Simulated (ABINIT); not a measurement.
Crystal: TiClO.

```
Ti Cl O
1.0
     3.38000    0.00000    0.00000
     0.00000    3.79000    0.00000
     0.00000    0.00000    8.03000
Ti Cl O
2 2 2
Direct
  0.50000 0.00000 0.87800
  0.00000 0.50000 0.12200
  0.00000 0.00000 0.68000
  0.50000 0.50000 0.32000
  0.00000 0.00000 0.06500
  0.50000 0.50000 0.93500
```

Program: ABINIT 10.8.3 (patched build). Alike in all runs: task single point; no spin polarisation; cell as given; cutoff (eV) 680; smearing fermi-dirac 0.05 eV; the mesh is coarse, so values aren't converged.

Order these runs on this cell by their pressure, lowest first.
A. level PBEsol; potentials or basis JTH PAW PBE v2.0; k mesh 5 × 4 × 2
B. level LDA; potentials or basis JTH PAW LDA v2.0; k mesh 3 × 3 × 2
C. level PBE; potentials or basis JTH PAW PBE v2.0; k mesh 3 × 3 × 2

B (-5.8 GPa), A (-1.7 GPa), C (1.7 GPa).

Caveats: all runs use coarse meshes; the atomic spheres overlap; this functional lacks dispersion, which binds the layers, so the pressure and a relaxed spacing across them are unreliable (some runs); the PAW data sets were made with another functional, which shifts forces and pressure a little (some runs).

Wall-clock times with 6 atoms in the input: LDA single point, 54 s; PBE single point, 64 s; PBEsol single point, 2.6 min. They ran on one thread of Arm Neoverse V1. Launch command: `abinit run.abi > log 2>&1`. This isn't a like-for-like benchmark. The hosts were shared with other jobs, which can slow a run.
